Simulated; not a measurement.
Runs of the program on PIr2. Symmetry: Fm-3m, No. 225, cubic system. The conventional cell has a = 5.535 Å, b = 5.535 Å, c = 5.535 Å, α = 90.00°, β = 90.00°, γ = 90.00°. Ir (site symmetry -43m) has 4 P at 2.40 Å as nearest neighbours. Around P (site symmetry m-3m) lie 8 Ir at 2.40 Å.

```csv
level,pressure (GPa),relaxed volume (Å³/atom)
RPBE+D3(BJ),0.0,12.99
PBEsol+D3(BJ),0.0,13.80
PBEsol+D4,0.0,(b)
PBE+D3(BJ),0.0,(a)
RPBE+D4,0.0,13.91
PBE+D4,0.0,14.13
```

Alike in all rows: task relaxation of cell and atoms; potentials or basis built-in PAW; no spin polarisation; cell relaxed; k mesh 8 × 8 × 8; cutoff (eV) 420; smearing fermi-dirac 0.05 eV.

Estimate the missing entries.

(a) 14.15; (b) 13.90.

Caveats: the plane-wave basis is chosen anew once the cell has moved, so the energies of steps on either side of that aren't comparable; the PAW data sets come from PBE, with cores solved anew for the run's functional, which leaves a small shift of forces and pressure (some runs); pairwise dispersion overbinds metals, which lowers pressure and volume (some runs).

Run times: 6 timed runs behind this (inputs of 3 atoms) took 0.95 to 2.1 s of wall time each (median 1.8 s), on 2 threads of AMD EPYC 9R45 (Zen 5). The hosts were shared with other jobs. The program was a development build.
